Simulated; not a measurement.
**NiO: predicting SCF behaviour**

The cell (2 atoms) is NiO as an experimental structure (space group Fm-3m). Source: COD entry 4320508; it may be a high-temperature, high-pressure or metastable form.

```xyz
2
Lattice="0.0000 2.0999 2.0999 2.0999 0.0000 2.0999 2.0999 2.0999 0.0000" Properties=species:S:1:pos:R:3 pbc="T T T"
Ni    0.0000    0.0000    0.0000
O     2.0999    2.0999    2.0999
```

Atoms are numbered from 1 in the order listed.

The calculation used DFT, PBE+U, PAW, plane waves, scalar-relativistic in a development build ahead of 0.2.0.

* Hubbard term (Dudarev form): U − J = 6.2 eV on Ni d, on Löwdin-orthonormalised all-electron atomic orbitals
* Plane-wave cutoff: 420 eV
* k-point mesh: 8×8×8 (Γ-centred)
* Occupations: Fermi–Dirac smearing, 0.05 eV
* Valence electrons: 24
* Spin: collinear, starting moments Ni1 2.00 μB

The total moment includes the space between the atomic spheres.

The starting density is a sum of atomic densities. β is the mixing step of the charge; the magnetisation has a step of its own, which the program sets unless it is named.

A static U favours moments and orbital order; the result depends on U and need not be the measured state. With one magnetic atom in the cell its copies can only be parallel; orders in a larger cell may lie lower. Only one magnetic start was run, with no search, so the state need not be the lowest.

Default run: converged in 12 iterations, spin-polarised, site moments Ni1 1.73, O2 0.20 μB, total 2.00 μB per cell, a gap of 2.19 eV on the k-mesh. The search for lower states is off, and runs that name a mixer don't switch to direct minimisation.

Question: Change to 2 bands beyond the filled ones (limit 50 iterations). Does it converge, and to what?

Answer: Converged in 12 iterations: the same free energy.

Question: What happens with linear mixing, β 0.5, no preconditioner (limit 50 iterations)?

Answer: Not converged after 50 iterations. The run falls into a cycle of 2 steps and the residual stays around 4e+02 eV: the energy estimate swings by 79 eV, as each step overshoots and the next one undoes it.

Question: Outcome with linear mixing, β 0.7, no preconditioner (limit 50 iterations)?

Answer: Not converged after 50 iterations. The run falls into a cycle of 2 steps and the residual stays around 1e+03 eV: the energy estimate swings by 120 eV, as each step overshoots and the next one undoes it.

Question: Outcome with Broyden, β 0.1, history 4, no preconditioner (limit 50 iterations)?

Answer: Converged in 19 iterations: the same free energy.

Question: Rank these settings by the iterations they needed, fewest first.
A. Broyden, β 0.1, history 4, no preconditioner
B. 2 bands beyond the filled ones
C. Broyden, β 0.7, preconditioner local Kerker

Answer: B (12), C (14), A (19).

Cost: 6 timed runs behind this (inputs of 2 atoms; 2 unconverged or failed) lasted 1.2 to 8.7 s of wall time each (median 1.5 s), on 2 threads of Arm Neoverse V2. Launch command: `dft run input.yaml --threads 2 --pin off --max-ram 5120MiB --backend cpu --events-out ev --progress --plain --runs-dir out`. The hosts were shared with other jobs.
